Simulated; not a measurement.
# How far is this Cd₂HgS₃ from the hull?

The calculation used an electronic-structure code, DFT PBE, scalar-relativistic, plane waves, PAW. Settings: cutoff 420 eV, Γ-centred meshes spaced at most about 0.3 Å⁻¹ (2π included), Gaussian smearing. No spin polarisation.

Energies over the elements count from the elements' standard structures at the same level, with no fitted energy shifts. The references include crystalline Hg.

All energies are static (0 K, no zero-point motion). No dispersion correction is applied, so the spacing and binding between layers, chains or molecules are poorly described (HgS P3_221). These runs have no spin–orbit coupling, which can matter for Hg. The reference form of S is held partly by dispersion forces, which this level lacks.

The competitors are the elements and 10 reference phases of this chemical system (from databases or known types, among them Cd2Hg, Cd2S, Cd3Hg, CdHg, CdHg2, CdHg3, CdS, CdS2), relaxed at the same level; some compounds that the Crystallography Open Database lists (CdHgS4) aren't among them, so the margin is a lower bound.


```
Cd Hg S
1.0
     3.62318   -2.05534    0.00000
     3.62318    2.05534    0.00000
    -1.10975    0.00000    9.69197
Cd Hg S
2 1 3
Direct
  0.99888 0.59437 0.16317
  0.40563 0.00112 0.83683
  0.69200 0.30800 0.50000
  0.48400 0.51600 0.00000
  0.95882 0.53934 0.68154
  0.46066 0.04118 0.31846
```

The lowest competing mixture at this composition:

```json
{"phase": "CdS", "space group": "P6_3mc (No. 186)", "source": "COD", "share of atoms": "0.6667", "ΔE_f (eV/atom)": "-0.660"}
{"phase": "HgS", "space group": "P3_221 (No. 154)", "source": "Materials Project", "share of atoms": "0.3333", "ΔE_f (eV/atom)": "-0.161"}
```

Problem. What are the hull's energy here, the candidate's formation energy and its margin?

Solution. The hull lies at -0.494 eV/atom, the weighted sum of the last column. The candidate has -0.419 eV/atom, which is at least 75 meV/atom above it (74 meV/atom from unrounded values). The candidate matches no cell in the subsets of the Crystallography Open Database and the Materials Project at hand. Checks: phonons real on a 2×2×1 q mesh, imaginary between its points (to 18i cm⁻¹, which can come from the interpolation).
